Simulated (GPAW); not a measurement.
Runs of GPAW 26.7.0 on ZrSeS. It takes space group P3m1 (No. 156, trigonal). Conventional cell: a = 3.750 Å, b = 3.750 Å, c = 6.235 Å, α = 90.00°, β = 90.00°, γ = 120.00°. Zr (site symmetry 3m) has 3 S at 2.57 Å and 3 Se at 2.70 Å as nearest neighbours. Se (site symmetry 3m) has 3 Zr at 2.70 Å as nearest neighbours. S (site symmetry 3m) has 3 Zr at 2.57 Å as nearest neighbours. The cell comes from a database or a generator and needn't be the stable form of this composition.

```csv
task,level,potentials or basis,cell,k mesh,band path,band points,gap on the mesh (eV),pressure (GPa),V0 of scaled cells (Å³/atom),B0 (GPa),largest force (eV/Å)
equation of state,PBE,"GPAW PAW data sets (gpaw-data 1.2.1), pw",as given,8 × 8 × 5,-,-,-,-,25.41,80,-
single point,PBE,"GPAW PAW data sets (gpaw-data 1.2.1), pw","atoms moved at random, drawn with an rms of 0.05 Å",8 × 8 × 5,-,-,0.74,1.4,-,-,0.41
single point,PBE,"GPAW PAW data sets (gpaw-data 1.2.1), pw",as given,8 × 8 × 5,-,-,(b),(a),-,-,0.11
band structure,r2SCAN,"GPAW PAW data sets (gpaw-data 1.2.1), pw",as given,7 × 7 × 4,"GMKGALHA,LM,KH",100,1.05,-0.2,-,-,0.04
equation of state,LDA,"the program's PAW data sets (release 1.2.1) made for this functional, pw",as given,7 × 7 × 4,-,-,-,-,23.91,92,-
single point,TB-mBJ,"GPAW PAW data sets for LDA (gpaw-data 1.2.1), pw",as given,8 × 8 × 4,-,-,1.14,-,-,-,-
equation of state,PBEsol,"PAW data sets generated in the run's folder for this functional, pw",as given,7 × 7 × 4,-,-,-,-,24.52,86,-
```

Alike in all rows: no spin polarisation; cutoff (eV) 600; smearing fermi-dirac 0.05 eV.

Question: Estimate the missing entries.

Answer: (a) 0.3; (b) 0.71.

Caveats: the cell was scaled at fixed shape and fractional positions, which overstates the stiffness of a crystal with free parameters, most of all of layers and chains (some runs); this functional lacks dispersion, which binds the layers, so the pressure and a relaxed spacing across them are unreliable (some runs); an odd mesh through Γ misses points on the zone boundary, where band edges often lie (some runs); the PAW data sets were made with another functional, which shifts forces and pressure a little (some runs); a model potential gives levels but no total energy (some runs).

A k mesh can miss the band edges, and the runs leave out spin-orbit coupling on Se, Zr.

Wall-clock times with 3 atoms in the input: PBE single point (2 runs), 47 s to 2.9 min each; LDA equation of state, 3.4 min; PBEsol equation of state, 3.4 min; TB-mBJ single point, 3.8 min; PBE equation of state, 5.1 min; r2SCAN band structure, 5.5 min. They ran on one thread of Arm Neoverse V2. The times give a sense of scale, and aren't a controlled comparison. The hosts were shared, so the times are rough.
